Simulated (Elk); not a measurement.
Runs of Elk 11.2.3 (patched build) on MoSe2. The structure is hexagonal, space group P6_3/mmc (No. 194). The conventional cell has a = 3.288 Å, b = 3.288 Å, c = 12.900 Å, α = 90.00°, β = 90.00°, γ = 120.00°. Mo (site symmetry -6m2) is surrounded by 6 Se at 2.49 Å. Se (site symmetry 3m) is surrounded by 3 Mo at 2.49 Å. 

```tsv
level	epspot	tforce	mixtype	beta0	metagga	gap on the mesh (eV)	largest force (eV/Å)
BLYP	1e-06	yes	-	-	-	1.04	1.53
PBEsol	1e-06	yes	-	-	-	1.00	(a)
RPBE	1e-06	yes	-	-	-	1.07	(c)
LDA	1e-06	yes	-	-	-	0.97	(b)
TB-mBJ	-	-	1	0.15	yes	1.15	-
```

Alike in all rows: task band structure; potentials or basis APW+lo; no spin polarisation; cell as given; k mesh 7 × 7 × 2; smearing fermi-dirac 0.05 eV; rgkmax 8.

Fill in the values left out.

(a) 0.87; (b) 0.65; (c) 1.25.

Caveats: the mesh misses the band edges, which the band path finds closer together; the cell's inner coordinates are idealised or old, which leaves forces on the atoms; some core charge leaks from the spheres; forces at this basis size can be off by some per cent (some runs); this is a model potential without an energy functional, so only levels have meaning (some runs).

A k mesh can miss the band edges, and the runs leave out spin-orbit coupling on Mo, Se.

Runs at the PBE level aren't shown here.

Wall times with 6 atoms in the input: LDA band structure, 42 s; RPBE band structure, 46 s; PBEsol band structure, 48 s; BLYP band structure, 55 s; TB-mBJ band structure, 7.4 min. They ran on 8 threads of Arm Neoverse V2. Launch command: `OMP_NUM_THREADS=8 elk`. This isn't a like-for-like benchmark. The hosts were shared with other jobs, which can slow a run.
